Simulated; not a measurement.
Runs of the program on TePd. It takes space group P6_3/mmc (No. 194, hexagonal). Conventional cell: a = 4.152 Å, b = 4.152 Å, c = 5.672 Å, α = 90.00°, β = 90.00°, γ = 120.00°. Te (site symmetry -6m2) is surrounded by 6 Pd at 2.79 Å. Around Pd (site symmetry -3m) lie 6 Te at 2.79 Å and 2 Pd at 2.84 Å.

| task | level | k mesh | cutoff (eV) | screening (1/Å) | share of exact exchange | mesh quality | gap on the mesh (eV) | V0 of scaled cells (Å³/atom) | B0 (GPa) |
| --- | --- | --- | --- | --- | --- | --- | --- | --- | --- |
| single point | HSE06 form with a typed share of exact exchange | 4 × 4 × 3 | 420 | 0.1 | 0.25 | coarse | none | - | - |
| single point | HSE06 form with a typed share of exact exchange | 4 × 4 × 3 | 420 | 0.15 | 0.25 | coarse | none | - | - |
| single point | HSE06 form with a typed share of exact exchange | 4 × 4 × 3 | 420 | 0.2 | 0.25 | coarse | none | - | - |
| equation of state | PBEsol | 7 × 7 × 5 | 420 | - | - | not flagged | - | (a) | 116 |
| equation of state | r2SCAN | 7 × 7 × 5 | 500 | - | - | not flagged | - | 21.75 | 105 |

Alike in all rows: potentials or basis built-in PAW; no spin polarisation; cell as given; smearing fermi-dirac 0.05 eV.

**Question.** Fill in the values left out.

**Answer.** (a) 21.04.

Caveats: some runs use coarse meshes; the PAW data sets come from PBE, with cores solved anew for the run's functional, which leaves a small shift of forces and pressure; the cell was scaled at fixed shape and fractional positions, which overstates the stiffness of a crystal with free parameters, most of all of layers and chains (some runs).

A k mesh can miss the band edges, and the runs leave out spin-orbit coupling on Pd, Te.

A gap of «none» marks a metal or a gap under the smearing width.

Not every run made on this cell is shown here.

Run times: 5 timed runs behind this (inputs of 4 atoms) took 20 to 63 s of wall time each (median 45 s), on 1 to 2 threads of Intel Xeon at 2.3 GHz or Intel Xeon at 2.7 GHz. Among them: PBEsol equation of state, 20 s on one thread; r2SCAN equation of state, 63 s on one thread. Each time covers all that its run computed. The hosts were shared, so the times are rough. The program was a development build.
